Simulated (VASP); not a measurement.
Write the native input for VASP 6.6.1 that does the following.

```yaml
Task: relaxation of cell and atoms
Functional: PBEsol
Potentials_or_basis: VASP PAW PBE potentials, release 64 (Nb_sv, Sr_sv, O)
Cutoff: 600 eV
k_mesh: 6 × 6 × 6
Occupations: fermi-dirac, width 0.05 eV
Spin: no spin polarisation
Ladder: gaps
Further_INCAR_settings: ALGO = Normal; EDIFF = 1e-06; IBRION = 2; EDIFFG = -0.01; NSW = 60; ISIF = 3
```

The structure of SrNbO3 lies in POSCAR:

```
SrNbO3
1.0
    4.0696897567      0.0000000000      0.0000000000
    0.0000000000      4.0696897567      0.0000000000
    0.0000000000      0.0000000000      4.0696897567
Nb Sr O
1 1 3
Direct
    0.0000000000      0.0000000000      0.0000000000
    0.5000000000      0.5000000000      0.5000000000
    0.5000000000      0.0000000000      0.0000000000
    0.0000000000      0.0000000000      0.5000000000
    0.0000000000      0.5000000000      0.0000000000
```

The cell comes from a database or a generator and needn't be the stable form of this composition.

The input as run:

INCAR

```
PREC = Accurate
ENCUT = 600
EDIFF = 1E-6
ISMEAR = -1
SIGMA = 0.05
LREAL = False
LASPH = True
NELM = 60
ALGO = Normal
ISIF = 3
LWAVE = False
LCHARG = False
GGA = PS
IBRION = 2
NSW = 60
EDIFFG = -0.01
KPAR = 2
```

KPOINTS

```
Automatic mesh
0
Gamma
  6 6 6
```

Potentials or basis: VASP PAW PBE potentials, release 64 (Nb_sv, Sr_sv, O).

Command:

```sh
$ cat potpaw_PBE.64/Nb_sv/POTCAR potpaw_PBE.64/Sr_sv/POTCAR potpaw_PBE.64/O/POTCAR > POTCAR
$ mpirun -np 2 vasp_std > vasp.out
```

Results of the run:

* Relaxed volume: 12.97 Å³/atom
* Relaxed cell: a = 4.017 Å, b = 4.017 Å, c = 4.017 Å, α = 90.00°, β = 90.00°, γ = 90.00°
* Space group after relaxing (to 0.05 Å): Pm-3m (No. 221)
* Energy gained by relaxing: 11.4 meV/atom
* Ionic steps: 3
* Pressure after relaxing: -0.1 GPa
* Band gap on the k mesh: none (metal or under the smearing width)

Caveat: the PAW data sets were made with another functional, which shifts forces and pressure a little; an odd number of electrons without spin polarisation forces a metal; a magnetic or distorted state may lie lower.

Wall time 87 s on 2 MPI ranks on AMD EPYC 7R13 Processor (Zen 3), on a shared host, peak memory 0.21 GiB a rank.
